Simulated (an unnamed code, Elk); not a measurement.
Deep levels in Ge

```xyz
2
Lattice="0.0000 2.8288 2.8288 2.8288 0.0000 2.8288 2.8288 2.8288 0.0000" Properties=species:S:1:pos:R:3 pbc="T T T"
Ge    2.8288    2.8288    2.8288
Ge    4.2432    4.2432    4.2432
```

Atom numbers follow the list: Ge1, Ge2.

The structure is an experimental refinement, used without relaxation.

The calculation used Elk 11.2.3 with local patches, DFT, PBE, all-electron APW+lo, Dirac cores, scalar-relativistic bands.

Sampling and basis: a Γ-centred 10×10×10 k mesh, Fermi–Dirac smearing of 0.0544 eV, R·Kmax = 8 on the mean sphere radius, lmax = 10, no spin polarisation; the unnamed code's LAPW agrees with Elk's plain run of this crystal within 0.15 eV in the gap (where the two part, Elk's levels and gaps are left out).

Levels are Kohn–Sham eigenvalues in eV below the valence-band top. Cores are solved by the Dirac equation on point nuclei, without Breit or QED terms; the bands are scalar-relativistic. These are initial-state values: measured binding energies are usually larger (except deep s levels of the heaviest atoms), while splittings and shifts carry over better.

Ge1 (sphere radius 2.13 bohr, 29.91 e inside): 1s 10953.2, 2s 1366.53, 2p1/2 1214.95, 2p3/2 1183.07, 3s 163.76, 3p1/2 113.79, 3p3/2 109.51

Task: What are the spin–orbit splittings of the core shells of Ge1?

Result: 2p 31.9 eV, 3p 4.3 eV.

Shifts from these values (positive: deeper below the valence-band top) under changes of the run:

```csv
change,Ge1 1s (eV),Ge1 3p3/2 (eV)
volume scaled by 0.97,+0.02,+0.03
volume scaled by 0.96,+0.02,+0.04
volume scaled by 0.99,+0.01,+0.01
volume scaled by 0.94,+0.04,+0.07
volume scaled by 0.98,+0.01,+0.02
```

Wall times with 2 atoms in the input: unnamed code, 29 s, on one thread of Arm Neoverse N1 or Arm Neoverse V1 (where recorded). The unnamed code was a development build.
